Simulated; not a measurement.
# What strain does to CuI (P6_3mc)

A 4-atom cell of CuI started from a crystallographic database, relaxed with r2SCAN in a PAW code. Space group P6_3mc (No. 186), hexagonal; conventional cell a = 4.247 Å, c = 7.000 Å, 27.33 Å³ an atom. Cu has 4 I at 2.61 Å; I has 4 Cu at 2.61 Å.

The axes x, y and z are those of this cell:
```yaml
crystal:
  lattice:
    - [4.24695, 0.00000, 0.00000]
    - [-2.12348, 3.67797, 0.00000]
    - [0.00000, 0.00000, 6.99966]
  atoms:
    - { symbol: Cu, position: [0.33333, 0.66667, 0.00641] }
    - { symbol: Cu, position: [0.66667, 0.33333, 0.50641] }
    - { symbol: I, position: [0.33333, 0.66667, 0.37859] }
    - { symbol: I, position: [0.66667, 0.33333, 0.87859] }
```

Unstrained: The PBE gap is direct at Γ: 1.211 eV. The r2SCAN gap is direct at Γ: 1.715 eV. The HSE06 gap is direct at Γ: 2.707 eV. Meshes: PBE 12×12×4, r2SCAN 12×12×4, HSE06 6×6×4. Strains are changes of length per length. After each strain the atoms were relaxed again with r2SCAN within the symmetry that the strain leaves, so tilts or polar shifts that break it weren't tested; points keep the names that they have in the unstrained zone. The values are computed, spin-unpolarised, and not measurements.

Changes of the least gap in eV (an overlap counts as a negative gap):
```
                  strain  volume change (%)  space group     PBE  r2SCAN  HSE06  energy rise, r2SCAN (meV/atom)
uniaxial -2.71 % along y               -2.7       Cmc2_1  +0.038  +0.044      –                             4.1
```

Uniaxial -2.71 % along y, other directions held. r2SCAN: the gap goes from 1.715 to 1.759 eV (+0.044 eV); with r2SCAN the top three valence levels at Γ, grouped 2+1 from the top over 80 meV, become 1+1+1 over 116 meV. Stress change with r2SCAN, compression positive: xx +1.04, yy +1.84, zz +0.84 GPa.

No spin-orbit coupling is included; it can move band edges with weight on the heavy atoms by tenths of an eV.

The meshes of the hybrids are coarse, so their gaps aren't converged to the digits shown.

The splittings at Γ are without spin-orbit coupling, which regroups them where it is of like size or larger.

Wall time of the runs with 4 atoms in the input: PBE single point (2 runs), 12 to 32 s each; r2SCAN single point (2 runs), 22 to 76 s each; HSE06 single point, 3.6 min. They ran on 4 threads of Arm Neoverse N1 or Intel Xeon Platinum 8259CL (Skylake/Cascade Lake). Launch command of the longest: `dft run input.yaml --threads 4 --pin off --max-ram 4608MiB --backend cpu --events-out ev --progress --plain --runs-dir out`. The times give a sense of scale, and aren't a controlled comparison. The hosts were shared with other jobs. The program was a development build.
